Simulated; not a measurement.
Input of a run:

Contents of input.yaml:

```yaml
crystal:
  lattice:
    - [2.7750604702, 0.0, 0.0]
    - [-1.3875302351, 2.4032728643, 0.0]
    - [0.0, 0.0, 9.013267]
  atoms:
    - { symbol: Ru, position: [0.342881, 0.665494, 0.239181] }
    - { symbol: Ru, position: [0.344133, 0.663547, 0.766249] }
    - { symbol: Ru, position: [0.005085, 0.003772, 0.004899] }
    - { symbol: Nb, position: [0.015386, 0.001435, 0.49941] }
kpoints:
  mp_grid: { grid: [11, 11, 3] }
scf:
  occupations: { method: fermi_dirac, width: 0.05 }
hamiltonian:
  xc: pbesol
  pseudopotentials: { kind: all_electron, lapw: { basis_error: 0.001 } }
output:
  forces: true
  stress: true
  eigenvalues: true
  populations: true
```

Potentials or basis: all-electron LAPW, scalar-relativistic.

Run with:

```sh
$ dft run input.yaml --threads 2 --pin off --max-ram 8192MiB --backend cpu --events-out ev --progress --plain --runs-dir out
```

Q: What does it give for the pressure?

A: -12.4 GPa.

Q: Estimate the band gap on the k mesh.

A: None (metal or under the smearing width).

Forces in eV/Å, atoms in the order of the input:
```
Ru  -0.077  0.055 -0.420
Ru  -0.086  0.064  0.413
Ru   0.176 -0.110 -0.371
Nb  -0.013 -0.009  0.378
```

The PBEsol single point behind this (4 atoms in its input) took 6.9 min of wall time on 2 threads of Arm Neoverse V1, with a peak memory of 1.5 GiB. The host was shared, so the time is rough. The program was a development build.
